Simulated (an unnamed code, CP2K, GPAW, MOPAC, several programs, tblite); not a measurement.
Many methods on one cell: ZnGa₂Se₄ (I-4)

ZnGa₂Se₄ (I-4) from a database of computed structures, relaxed with r2SCAN in the unnamed code, was computed with several methods. Space group I-4 (No. 82), tetragonal; a = 5.567 Å, c = 10.936 Å in the conventional setting, 24.21 Å³ an atom. Zn has 4 Se at 2.47 Å; Ga has 4 Se at 2.42 Å; Se has 2 Ga at 2.42 Å and 1 Zn at 2.47 Å. The values are computed, spin-unpolarised, and not measurements.

```cif
data_structure
_symmetry_space_group_name_H-M 'I-4'
_symmetry_Int_Tables_number 82
_cell_length_a 5.5667
_cell_length_b 5.5667
_cell_length_c 10.9363
_cell_angle_alpha 90.000
_cell_angle_beta 90.000
_cell_angle_gamma 90.000
_cell_volume 338.89
loop_
_atom_site_label
_atom_site_type_symbol
_atom_site_symmetry_multiplicity
_atom_site_Wyckoff_symbol
_atom_site_fract_x
_atom_site_fract_y
_atom_site_fract_z
_atom_site_occupancy
Zn1 Zn 2 b 0.50000 0.50000 0.00000 1
Ga1 Ga 2 d 0.50000 0.00000 0.25000 1
Ga2 Ga 2 a 0.00000 0.00000 0.00000 1
Se1 Se 8 g 0.75703 0.26379 0.36776 1
```

Gaps and times are for a single point on this cell; volume and bulk modulus come from each method's own relaxation or energy curve at fixed shape, which is too stiff where a cell has free coordinates or axes. Times are rough, from shared hosts (Arm Neoverse N1), and each method has its own mesh and cell size. A double dagger marks a value from a curve with shape and coordinates held. PM6 (MOPAC) and PM7 (MOPAC): levels, charges or heat of formation failed a check of plausibility, so no values are given. A star marks a curve whose lowest point is an end point. PM6 (MOPAC), PM7 (MOPAC), GFN1-xTB (tblite), GFN2-xTB (tblite) treat a cluster of cells at its zone centre, which samples few k points: where these miss a band edge, the gap comes out too large for that reason alone. Gaps from k meshes are read at a limited set of points (mesh, symmetry points, PBE's band edges), so each method's own least gap may be somewhat smaller. xTB and the PM methods were fitted mostly to molecules, and can miss a solid's gap by electronvolts. Minimal bases can be far off for gaps. GLLB-SC's gap includes the derivative discontinuity. d marks a direct gap, i an indirect one (no mark: not told apart), a dash a value that wasn't computed or didn't pass its checks.

```tsv
method	kind	gap (eV)	own volume (Å³/atom)	bulk modulus (GPa)	atoms computed	processor time
PM6 (MOPAC)	semi-empirical	–	–	–	56	–
PM7 (MOPAC)	semi-empirical	–	–	–	56	–
GFN1-xTB (tblite)	tight binding	1.15	24.93‡	57‡	56	–
GFN2-xTB (tblite)	tight binding	3.14	27.06*‡	–	56	–
light PBE (260 eV, its own mesh)	light plane-wave	1.52 d	–	–	7	8 s
PBE/SZV (CP2K)	small basis	1.68 d	–	–	7	–
PBE	semilocal	1.54 d	25.05	55‡	7	74 s
GLLB-SC (GPAW)	model potential	2.60	–	–	7	–
PBE/DZVP (CP2K)	small basis	1.52 d	25.40‡	52‡	7	–
r2SCAN	semilocal	2.04 d	24.21	64‡	7	2.7 min
```

Against r2SCAN (2.04 eV) the nearest gap at the points sampled is that of PBE/SZV (CP2K) (-0.36 eV) and the farthest that of GFN2-xTB (tblite) (+1.10 eV). r2SCAN is only a yardstick of convenience: semilocal gaps usually lie below measured ones, which GLLB-SC and hybrids aim to mend.

Volumes against r2SCAN's: PBE +3.5 %.

Spin-orbit coupling is left out.
